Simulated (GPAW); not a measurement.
# MgTe (F-43m) in GPAW: settings compared, part 3 of 3

GPAW 26.7.0. The steps go on from the part before.

### Step 4. G0W0 quasiparticle levels, PBEsol

run.py reads:

```python
import json
import numpy as np
from ase import Atoms
from ase.dft.bandgap import bandgap
from ase.io import write
from gpaw import GPAW, PW, setup_paths
from gpaw.response.g0w0 import G0W0

setup_paths.insert(0, '.')

atoms = Atoms(['Te', 'Mg'],
              cell=[[0.0, 3.2319988239, 3.2319988239],
                    [3.2319988239, 0.0, 3.2319988239],
                    [3.2319988239, 3.2319988239, 0.0]],
              scaled_positions=[[0.25, 0.25, 0.25],
                                [0.0, 0.0, 0.0]],
              pbc=True)

calc = GPAW(mode=PW(600),
            xc='PBEsol',
            kpts={'size': (2, 2, 2), 'gamma': True},
            occupations={'name': 'fermi-dirac', 'width': 0.05},
            nbands=16,
            convergence={'density': 1e-06},
            maxiter=50,
            txt='gpaw.txt')
atoms.calc = calc
energy = atoms.get_potential_energy()
calc.write('gs.gpw')
write('result.traj', atoms)
print(f'Energy: {energy:.6f} eV')
print('Fermi level:', round(calc.get_fermi_level(), 4), 'eV')
print(f'Gap: {bandgap(calc)[0]:.4f} eV, direct: {bandgap(calc, direct=True)[0]:.4f} eV')

calc.diagonalize_full_hamiltonian(nbands=157)
calc.write('full.gpw', mode='all')

ibz = calc.get_ibz_k_points()
gap, vbm, cbm = bandgap(calc, output=None)
gap, direct, _ = bandgap(calc, direct=True, output=None)
gamma = int(np.abs(ibz).sum(1).argmin())
kpts = sorted({gamma, vbm[1], cbm[1], direct[1]})
gw = G0W0(calc='full.gpw',
          filename='gw',
          ecut=100,
          ecut_extrapolation=False,
          relbands=(-3, 3),
          kpts=kpts,
          integrate_gamma='1BZ',
          nbands=153,
          ppa=True,
          xc='rALDA',
          fxc_mode='GWP',
          do_GW_too=True)
gw.calculate()
results = {mode: {key: np.asarray(r[key]).tolist() for key in ['f', 'eps', 'vxc', 'exx', 'sigma', 'Z', 'qp', 'sigma_eskn']}
           for mode, r in gw.all_results.items()}
json.dump({'kpts': ibz[kpts].tolist(), 'results': results}, open('gw.json', 'w'))
for mode, r in results.items():
    f, qp = np.array(r['f']), np.array(r['qp'])
    print(mode, 'quasiparticle energies (eV):')
    print(qp.round(3))
    print(mode, 'gap:', round(qp[f < 0.5].min() - qp[f > 0.5].max(), 4), 'eV')
```

Potentials or basis: PAW data sets generated in the run's folder for this functional, pw.

Command:

```sh
> gpaw-setup -x -f PBEsol Mg Te
> OMP_NUM_THREADS=1 python run.py
```

gpaw.txt:

```text
__  _  _
 | _ |_)|_||  |
 |__||  | ||/\| - 26.7.0

Input parameters:
  mode=PW(ecut=600.0),
  convergence={'density': 1e-06},
  kpts=MonkhorstPack(size=(2, 2, 2), gamma=True),
  maxiter=50,
  nbands=16,
  occupations=Occupations(name='fermi-dirac', width=0.05),
  xc=XC(name='PBEsol')

Diagonalizing LCAO Hamiltonian
Converting LCAO to pw mode

            Te

       Mg

Atoms  # Å, Bohr magnetons
|   | symbol |        x |        y |        z |    initial magnetic moments |
|---|--------|----------|----------|----------|-----------------------------|
| 0 |     Te | 1.615999 | 1.615999 | 1.615999 | ( 0.0000,  0.0000,  0.0000) |
| 1 |     Mg | 0.000000 | 0.000000 | 0.000000 | ( 0.0000,  0.0000,  0.0000) |

Unit cell  # Å
| periodic |        x |        y |        z |  lengths |    angles |
|----------|----------|----------|----------|----------|-----------|
|      yes | 0.000000 | 3.231999 | 3.231999 | 4.570737 | 60.000000 |
|      yes | 3.231999 | 0.000000 | 3.231999 | 4.570737 | 60.000000 |
|      yes | 3.231999 | 3.231999 | 0.000000 | 4.570737 | 60.000000 |

Number of symmetries: 24
Symmetry operations  # r_c * U_cc + t_c -> r_c
|    | kind |            matrix            |
|----|------|------------------------------|
|  0 |  E   |  1, 0, 0,  0, 1, 0,  0, 0, 1 |
|  1 |  σ   |  1, 0, 0,  0, 0, 1,  0, 1, 0 |
|  2 |  σ   |  1, 0,-1,  0, 1,-1,  0, 0,-1 |
|  3 |  C3  |  1, 0,-1,  0, 0,-1,  0, 1,-1 |
|  4 |  C3  |  1,-1, 0,  0,-1, 1,  0,-1, 0 |
|  5 |  σ   |  1,-1, 0,  0,-1, 0,  0,-1, 1 |
|  6 |  σ   |  0, 1, 0,  1, 0, 0,  0, 0, 1 |
|  7 |  C3  |  0, 1, 0,  0, 0, 1,  1, 0, 0 |
[... 117 lines left out ...]
  Trust region scale: 1.0
  Backstep threshold: 4.0
  History deletion threshold: 6.0
  Fourier metric: weight=20.0, sigma=0.015

occupation numbers:
  Fermi-Dirac:
    width: 0.0500  # eV

poisson solver:
  ecut: 4800.0  # eV

xc functional:
  name: PBEsol with 2 nearest neighbor stencil

convergence criteria:
- Maximum integral of absolute [dens]ity change: 1e-06 electrons / valence electron
- Maximum [total energy] change in last 3 cyles: 0.0005 eV / valence electron
- Maximum integral of absolute [eigenst]ate change: 4e-08 eV^2 / valence electron
maximum number of iterations: 50

SCF iterations
|iter     | |      energy | eigst |  dens |
|---------|-|-------------|-------|-------|
|iter:   1| |   -6.422186 | +0.01 |       |
|iter:   2| |   -6.369320 | -2.06 | -1.07 |
|iter:   3| |   -6.132548 | -1.79 | -1.11 |
|iter:   4| |   -6.137634 | -3.20 | -1.69 |
|iter:   5| |   -6.138800c| -3.90 | -2.18 |
|iter:   6| |   -6.138824c| -5.16 | -3.16 |
|iter:   7| |   -6.138826c| -6.29 | -3.72 |
|iter:   8| |   -6.138826c| -7.25 | -4.69 |
|iter:   9| |   -6.138826c| -7.93c| -5.27 |
|iter:  10| |   -6.138826c| -8.52c| -6.07c|

Converged in 10 steps
Energy contributions relative to reference atoms: (reference = -190149.593910)

Energy contributions:
  Kinetic:          15.011694
  Coulomb:         -12.642860
  Zero:              0.159363
  External:          0.000000
  Xc:               -8.667024
  Entropy:          -0.000000
  Spinorbit:         0.000000
  ----------------------------
  Free energy:      -6.138826
  Extrapolated:     -6.138826

dipole moment: (-13.461830, -13.461830, -13.461830)  # |e|*Ang

Fermi level: 3.349
Eigenvalues  # (at kpt = [0.000, 0.000, 0.000])
| band index |      eig [eV] | occ [0-2] |
|------------|---------------|-----------|
|          0 |       -73.055 |     2.000 |
|          1 |       -40.024 |     2.000 |
|          2 |       -40.024 |     2.000 |
|          3 |       -40.024 |     2.000 |
|          4 |        -7.926 |     2.000 |
|          5 |         2.222 |     2.000 |
[... 8 lines left out ...]
|         14 |        10.745 |     0.000 |
|         15 |        12.326 |     0.000 |

Gap: 2.230 eV
Transition (v -> c):
  (s=0, k=0, n=7, [0.00, 0.00, 0.00]) -> (s=0, k=0, n=8, [0.00, 0.00, 0.00])
No difference between direct/indirect transitions
# Writing to gs.gpw (mode='')

Matrix size: 2272x2272
# Writing to full.gpw (mode='all')
```

stdout:

```text
Energy: -6.138826 eV
Fermi level: 3.3491 eV
Gap: 2.2302 eV, direct: 2.2302 eV
IBZ(<points: 3, symmetries: 24>)
Occupied bands: 8
Calculating eigenvalues:
  k-points: 1
  Bands: 5-10 (inclusive)
HSE06-eigenvalue shifts:
  min: -2.627 eV
  ave: 0.919 eV
  max: 4.484 eV
IBZ(<points: 3, symmetries: 24>)
Occupied bands: 8
Calculating eigenvalues:
  k-points: 1
  Bands: 5-10 (inclusive)
HSE06-eigenvalue shifts:
  min: -2.627 eV
  ave: 0.919 eV
  max: 4.484 eV
GWP quasiparticle energies (eV):
[[[1.432 1.432 1.432 4.691 7.556 7.556]]]
GWP gap: 3.2596 eV
GW quasiparticle energies (eV):
[[[1.477 1.477 1.477 4.831 7.722 7.724]]]
GW gap: 3.3538 eV
```

gw.w.txt:

```text
FrequencyGridDescriptor(from 0.000+0.000j to 0.000+27.211j eV, 2 points)
FrequencyGridDescriptor(from 0.000+0.000j to 0.000+27.211j eV, 2 points)

BZ k-points: Symmetries present (total): 24

8 k-points: 2 x 2 x 2 Monkhorst-Pack grid + [1/4,1/4,1/4]
3 k-points in the irreducible part of the Brillouin zone
[... 130 lines left out ...]
  10   0.000   7.488  -9.427  -4.943  -4.397  -0.277   0.783   7.556
                                                                   GW
   5   1.000   2.222 -13.524 -16.151   1.680  -0.272   0.786   1.477
   6   1.000   2.222 -13.524 -16.151   1.680  -0.272   0.786   1.477
   7   1.000   2.222 -13.524 -16.151   1.680  -0.272   0.786   1.477
   8   0.000   4.452 -10.703  -6.273  -3.956  -0.247   0.802   4.831
   9   0.000   7.488  -9.427  -4.943  -4.186  -0.268   0.788   7.722
  10   0.000   7.488  -9.427  -4.943  -4.186  -0.260   0.794   7.724
```

Wall time 5.6 min (1 thread of Arm Neoverse V1, shared host); peak memory 1.4 GiB.

These settings aren't checked as converged: the numbers below hold their error.

What came out:

| Item | Value |
| --- | --- |
| Free energy | -6.1388 eV |
| Band gap on the k mesh, mean-field level | 2.23 eV, direct |
| Quasiparticle gap | 3.35 eV |
| Least direct quasiparticle gap | 3.35 eV |

Caveat: the k mesh is coarse (spacing up to 0.84 Å⁻¹), so the values aren't converged; the quasiparticle gap is taken among the few k points that were corrected; on this mesh the treatment of q = 0 moves the result by about a tenth of an eV; the k mesh is too small for a converged quasiparticle gap; the long-wavelength limit can be off by a per cent or two; spin-orbit coupling is left out, which moves the levels of the heavy elements.

### Step 5. Piezoelectric tensor, LDA, 33.76 Å³/atom

run.py reads:

```python
import json
import numpy as np
import spglib
from ase.constraints import FixSymmetry
from ase.io import read, write
from ase.optimize import BFGS
from ase.stress import full_3x3_to_voigt_6_stress, voigt_6_to_full_3x3_strain
from contextlib import redirect_stdout
from io import StringIO
from gpaw import GPAW, PW, setup_paths
from gpaw.berryphase import polarization_phase

setup_paths.insert(0, '.')

atoms = read('POSCAR')

calc = GPAW(mode=PW(680),
            xc='LDA',
            kpts={'size': (3, 3, 3), 'gamma': True},
            occupations={'name': 'fermi-dirac', 'width': 0.01},
            nbands=16,
            convergence={'density': 1e-06, 'eigenstates': 1e-09},
            random=True,
            maxiter=50,
            txt='gpaw.txt')
atoms.calc = calc
atoms.set_constraint(FixSymmetry(atoms))
BFGS(atoms, trajectory='relax.traj', logfile='-').run(fmax=0.005, steps=40)
atoms.set_constraint()
energy = atoms.get_potential_energy()
forces = atoms.get_forces()
stress = atoms.get_stress()
calc.write('gs.gpw')
write('result.traj', atoms)
print('Cell:', atoms.cell.cellpar().round(4))
print(atoms.get_scaled_positions().round(5))

cell = atoms.cell[:].T
dataset = spglib.get_symmetry((atoms.cell[:], atoms.get_scaled_positions(), atoms.numbers), symprec=1e-4)
rotations = [cell @ w @ np.linalg.inv(cell) for w in dataset['rotations']]

def phase(a, name):
    c = GPAW(mode=PW(680),
             xc='LDA',
             kpts={'size': (3, 3, 3), 'gamma': True},
             occupations={'name': 'fermi-dirac', 'width': 0.01},
             nbands=16,
             convergence={'density': 1e-06, 'eigenstates': 1e-09},
             random=True,
             maxiter=50,
             symmetry='off',
             txt=name + '.txt')
    b = a.copy()
    b.calc = c
    b.get_potential_energy()
    with redirect_stdout(StringIO()):
        return polarization_phase(calc=c)['phase_c']

strains, rows = [], {'clamped': [], 'relaxed': []}
for v in [0, 3]:
    phases = {'clamped': [], 'relaxed': []}
    for e in (-0.005, 0.005):
        voigt = np.zeros(6)
        voigt[v] = e
        F = voigt_6_to_full_3x3_strain(voigt)
        a = atoms.copy()
        a.set_cell(atoms.cell[:] @ F, scale_atoms=True)
        phases['clamped'].append(phase(a, f'clamped-{v}{e:+.3f}'))
        c = GPAW(mode=PW(680),
                 xc='LDA',
                 kpts={'size': (3, 3, 3), 'gamma': True},
                 occupations={'name': 'fermi-dirac', 'width': 0.01},
                 nbands=16,
                 convergence={'density': 1e-06, 'eigenstates': 1e-09},
                 random=True,
                 maxiter=50,
                 txt=f'relax-{v}{e:+.3f}.txt')
        a.calc = c
        BFGS(a, logfile=None).run(fmax=0.002, steps=30)
        phases['relaxed'].append(phase(a, f'relaxed-{v}{e:+.3f}'))
    for key, (lo, hi) in phases.items():
        dphi = (hi - lo + np.pi) % (2 * np.pi) - np.pi
        dP = dphi @ atoms.cell[:] / (2 * np.pi * atoms.get_volume()) * 16.021766  # C/m^2
        print(v, key, (dP / (2 * 0.005)).round(4), flush=True)
        rows[key] += [R @ dP for R in rotations]
    strains += [full_3x3_to_voigt_6_stress(R @ (2 * (F - np.eye(3))) @ R.T) * [1, 1, 1, 2, 2, 2] for R in rotations]

result = {key: np.linalg.lstsq(np.array(strains), np.array(P), rcond=None)[0].T for key, P in rows.items()}
for key, e_iv in result.items():
    print(f'Piezoelectric tensor, {key} ions (C/m^2):')
    print(e_iv.round(3))
json.dump({key: e_iv.tolist() for key, e_iv in result.items()}, open('piezo.json', 'w'))
```

POSCAR reads:

```
MgTe
1.0
    0.0000000000      3.2319988239      3.2319988239
    3.2319988239      0.0000000000      3.2319988239
    3.2319988239      3.2319988239      0.0000000000
Te Mg
1 1
Direct
    0.2500000000      0.2500000000      0.2500000000
    0.0000000000      0.0000000000      0.0000000000
```

Potentials or basis: PAW data sets generated in the run's folder for this functional, pw.

Command:

```sh
> gpaw-setup -f LDA Mg Te
> OMP_NUM_THREADS=1 python run.py
```

gpaw.txt:

```text
__  _  _
 | _ |_)|_||  |
 |__||  | ||/\| - 26.7.0

Input parameters:
  mode=PW(ecut=680.0),
  convergence={'density': 1e-06, 'eigenstates': 1e-09},
  kpts=MonkhorstPack(size=(3, 3, 3), gamma=True),
  maxiter=50,
  nbands=16,
  occupations=Occupations(name='fermi-dirac', width=0.01),
  random=True,
  xc=XC(name='LDA')
Initializing wave functions with random numbers

            Te

       Mg

Atoms  # Å, Bohr magnetons
|   | symbol |        x |        y |        z |    initial magnetic moments |
|---|--------|----------|----------|----------|-----------------------------|
| 0 |     Te | 1.615999 | 1.615999 | 1.615999 | ( 0.0000,  0.0000,  0.0000) |
| 1 |     Mg | 0.000000 | 0.000000 | 0.000000 | ( 0.0000,  0.0000,  0.0000) |

Unit cell  # Å
| periodic |        x |        y |        z |  lengths |    angles |
|----------|----------|----------|----------|----------|-----------|
|      yes | 0.000000 | 3.231999 | 3.231999 | 4.570737 | 60.000000 |
|      yes | 3.231999 | 0.000000 | 3.231999 | 4.570737 | 60.000000 |
|      yes | 3.231999 | 3.231999 | 0.000000 | 4.570737 | 60.000000 |

Number of symmetries: 24
Symmetry operations  # r_c * U_cc + t_c -> r_c
|    | kind |            matrix            |
|----|------|------------------------------|
|  0 |  E   |  1, 0, 0,  0, 1, 0,  0, 0, 1 |
|  1 |  σ   |  1, 0, 0,  0, 0, 1,  0, 1, 0 |
|  2 |  σ   |  1, 0,-1,  0, 1,-1,  0, 0,-1 |
|  3 |  C3  |  1, 0,-1,  0, 0,-1,  0, 1,-1 |
|  4 |  C3  |  1,-1, 0,  0,-1, 1,  0,-1, 0 |
|  5 |  σ   |  1,-1, 0,  0,-1, 0,  0,-1, 1 |
|  6 |  σ   |  0, 1, 0,  1, 0, 0,  0, 0, 1 |
|  7 |  C3  |  0, 1, 0,  0, 0, 1,  1, 0, 0 |
|  8 |  C2  |  0, 1,-1,  1, 0,-1,  0, 0,-1 |
|  9 |  S4  |  0, 1,-1,  0, 0,-1,  1, 0,-1 |
| 10 |  C3  |  0, 0, 1,  1, 0, 0,  0, 1, 0 |
| 11 |  σ   |  0, 0, 1,  0, 1, 0,  1, 0, 0 |
| 12 |  S4  |  0, 0,-1,  1, 0,-1,  0, 1,-1 |
| 13 |  C3  |  0, 0,-1,  0, 1,-1,  1, 0,-1 |
| 14 |  S4  |  0,-1, 1,  1,-1, 0,  0,-1, 0 |
| 15 |  C2  |  0,-1, 1,  0,-1, 0,  1,-1, 0 |
| 16 |  C3  |  0,-1, 0,  1,-1, 0,  0,-1, 1 |
| 17 |  S4  |  0,-1, 0,  0,-1, 1,  1,-1, 0 |
| 18 |  S4  | -1, 1, 0, -1, 0, 1, -1, 0, 0 |
| 19 |  C3  | -1, 1, 0, -1, 0, 0, -1, 0, 1 |
| 20 |  C3  | -1, 0, 1, -1, 1, 0, -1, 0, 0 |
| 21 |  S4  | -1, 0, 1, -1, 0, 0, -1, 1, 0 |
| 22 |  σ   | -1, 0, 0, -1, 1, 0, -1, 0, 1 |
| 23 |  C2  | -1, 0, 0, -1, 0, 1, -1, 1, 0 |

BZ-sampling:
  Number of BZ points: 27
  Number of IBZ points: 4

  Monkhorst-Pack size: [3, 3, 3]
  Monkhorst-Pack shift: [0, 0, 0]

K-points  # in reciprocal-cell coordinates
|   |                                coordinates |     weight |
|---|--------------------------------------------|------------|
| 0 | (  0.00000000,   0.00000000,   0.00000000) | 0.03703704 |
| 1 | (  0.33333333,   0.33333333,  -0.33333333) | 0.44444444 |
| 2 | (  0.33333333,   0.33333333,   0.00000000) | 0.22222222 |
| 3 | (  0.33333333,   0.33333333,   0.33333333) | 0.29629630 |

Plane wave coefficients: 2746
Cutoff: 680.0 eV

Spin-components: 1 (collinear spins)
Bands:           16
Projectors:      10
Spin-degeneracy: 2
Datatype:        complex128

Parallelization:
  kpt:    1
  domain: 1
  band:   1

Density:
  Valence electrons: 16.0
  Components: 1
  Grid points: [28 28 28]
  Charge: 0.0  # |e|

Potential:
  Grid points: [28 28 28]

species:
  Te:
    name:    Tellurium
    Z:       52.0
    valence: 6
    core:    46
    charge:  0.0  # [|e|]
    compensation charges:
      type: gauss
      rc: 0.36  # [Å]
      lmax: 2
    cutoffs:
      filter: 2.09  # [Å]
      core: 3.17  # [Å]
    projectors
    | kind |    occ | energy [eV] | rcut [Å] |
    |------|--------|-------------|----------|
    |   5s |  2.000 |     -15.337 |    1.180 |
    |   5p |  4.000 |      -6.113 |    1.196 |
    |    s |        |      11.875 |    1.180 |
    |    p |        |      21.098 |    1.196 |
    |    d |        |       0.000 |    1.238 |

    Using partial waves for Te as LCAO basis

  Mg:
    name:    Magnesium
    Z:       12.0
    valence: 10
    core:    2
    charge:  0.0  # [|e|]
    compensation charges:
      type: gauss
      rc: 0.33  # [Å]
      lmax: 2
    cutoffs:
      filter: 1.86  # [Å]
      core: 0.54  # [Å]
    projectors
    | kind |    occ | energy [eV] | rcut [Å] |
    |------|--------|-------------|----------|
    |   2s |  2.000 |     -79.291 |    1.090 |
    |   3s |  2.000 |      -4.782 |    1.090 |
    |   2p |  6.000 |     -46.725 |    1.085 |
    |   3p |  0.000 |      -1.374 |    1.085 |
    |    d |        |       0.000 |    1.037 |

    Using partial waves for Mg as LCAO basis

Reference energy: -190064.726160  # eV

eigensolver:
  PPCG
  Converge bands: occupied
  niter=2

density mixing:
  MSR1-Mixer
  Pratt-step length: 0.05
  Maximum mixing coefficient: 0.75
  Old densities: 10
  SVD Regularization: 0.005
  Good broyden scale: 1.0
  Trust region scale: 1.0
  Backstep threshold: 4.0
  History deletion threshold: 6.0
  Fourier metric: weight=20.0, sigma=0.015

occupation numbers:
  Fermi-Dirac:
    width: 0.0100  # eV

poisson solver:
  ecut: 5440.0  # eV

xc functional:
  name: None

convergence criteria:
- Maximum integral of absolute [dens]ity change: 1e-06 electrons / valence electron
- Maximum integral of absolute [eigenst]ate change: 1e-09 eV^2 / valence electron
- Maximum [total energy] change in last 3 cyles: 0.0005 eV / valence electron
maximum number of iterations: 50

SCF iterations
|iter     | |      energy | eigst |  dens |
|---------|-|-------------|-------|-------|
|iter:   1| |   44.591003 | +3.33 |       |
|iter:   2| |   -7.176290 | +1.42 | -0.61 |
|iter:   3| |   -7.691622 | +0.16 | -1.04 |
|iter:   4| |   -7.551276 | -1.38 | -1.07 |
|iter:   5| |   -7.306124 | -2.01 | -1.15 |
|iter:   6| |   -7.445658 | -1.95 | -1.49 |
|iter:   7| |   -7.956713 | -2.00 | -1.36 |
|iter:   8| |   -7.942546 | -3.70 | -1.04 |
|iter:   9| |   -7.571518 | -2.48 | -1.04 |
|iter:  10| |   -7.408749 | -2.77 | -1.23 |
|iter:  11| |   -7.374912 | -3.68 | -1.41 |
|iter:  12| |   -7.304453 | -2.83 | -1.49 |
|iter:  13| |   -7.295370 | -3.31 | -1.95 |
|iter:  14| |   -7.295421 | -4.89 | -2.79 |
|iter:  15| |   -7.295423c| -6.32 | -3.40 |
|iter:  16| |   -7.295423c| -7.30 | -3.93 |
|iter:  17| |   -7.295423c| -8.58 | -4.88 |
|iter:  18| |   -7.295423c| -9.15c| -5.45 |
|iter:  19| |   -7.295423c| -9.46c| -6.24c|

Converged in 19 steps
Energy contributions relative to reference atoms: (reference = -190064.726160)

Energy contributions:
  Kinetic:          10.815808
  Coulomb:          -9.968664
  Zero:              0.112830
  External:          0.000000
  Xc:               -8.255397
  Entropy:          -0.000000
  Spinorbit:         0.000000
  ----------------------------
  Free energy:      -7.295423
  Extrapolated:     -7.295423

dipole moment: (-13.666088, -13.666088, -13.666088)  # |e|*Ang

Fermi level: 3.025
Eigenvalues  # (at kpt = [0.000, 0.000, 0.000])
| band index |      eig [eV] | occ [0-2] |
|------------|---------------|-----------|
|          0 |       -72.734 |     2.000 |
|          1 |       -40.180 |     2.000 |
|          2 |       -40.180 |     2.000 |
|          3 |       -40.180 |     2.000 |
|          4 |        -8.360 |     2.000 |
|          5 |         1.879 |     2.000 |
[... 8 lines left out ...]
|         14 |        10.490 |     0.000 |
|         15 |        12.055 |     0.000 |

Gap: 2.158 eV
Transition (v -> c):
  (s=0, k=0, n=7, [0.00, 0.00, 0.00]) -> (s=0, k=0, n=8, [0.00, 0.00, 0.00])
No difference between direct/indirect transitions

Forces  # eV/Ang
|        x |        y |       z |
|----------|----------|---------|
| -0.00000 |  0.00000 | 0.00000 |  # Te   0
| -0.00000 | -0.00000 | 0.00000 |  # Mg   1

Stress tensor  # eV/Ang^3
|         x |         y |         z |
|-----------|-----------|-----------|
|  0.006568 | -0.000000 |  0.000000 |
| -0.000000 |  0.006568 | -0.000000 |
|  0.000000 | -0.000000 |  0.006568 |

# Writing to gs.gpw (mode='')
```

Wall time 6.9 min (1 thread of Arm Neoverse V1, shared host); peak memory 0.5 GiB.

These settings aren't checked as converged: the numbers below hold their error.

What came out:

- Free energy: -7.2954 eV
- Pressure after relaxing: -1.1 GPa
- Band gap on the k mesh: 2.16 eV, direct

Caveat: the k mesh is coarse (spacing up to 0.56 Å⁻¹), so the values aren't converged; the cutoff is short for stress and forces, so pressures can be off by a GPa or more; the density grid can change from cell to cell, which puts small steps into energies and stress; spin-orbit coupling is left out, which moves the levels of the heavy elements.
